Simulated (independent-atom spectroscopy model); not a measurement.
# CaCrO₄: microprobe k-ratios

Material: CaCrO₄, density 3.111 g/cm³ (from a cell in the Crystallography Open Database). Simulated microprobe data: single-scattering Monte Carlo (8000 tracks, Dirac elastic cross sections, Joy-Luo stopping), k-ratios against notional pure-element standards, absorption on the way out, no fluorescence or Coster-Kronig feeding. H to Be give no line. Absorption of lines under 1 keV comes from tables that are poor there, so their k-ratios are uncertain by tens of per cent; lines near an edge of the matrix are ill-defined too.

Beam 20 keV at normal incidence, take-off angle 40°.

```
 line  mass share (%)  k-ratio  k / mass fraction  escaping fraction  mean depth (nm)
Ca Kα            25.7    0.249               0.97               0.93              870
Cr Kα            33.3    0.288               0.86               0.94              800
 O Kα            41.0    0.115               0.28               0.13             1000
```

Run: 0.95 s of CPU time on 1 thread of Intel(R) Xeon(R) Processor @ 2.60GHz (shared host), peak memory 0.87 GiB. The time includes the standards where they had not yet been cached.
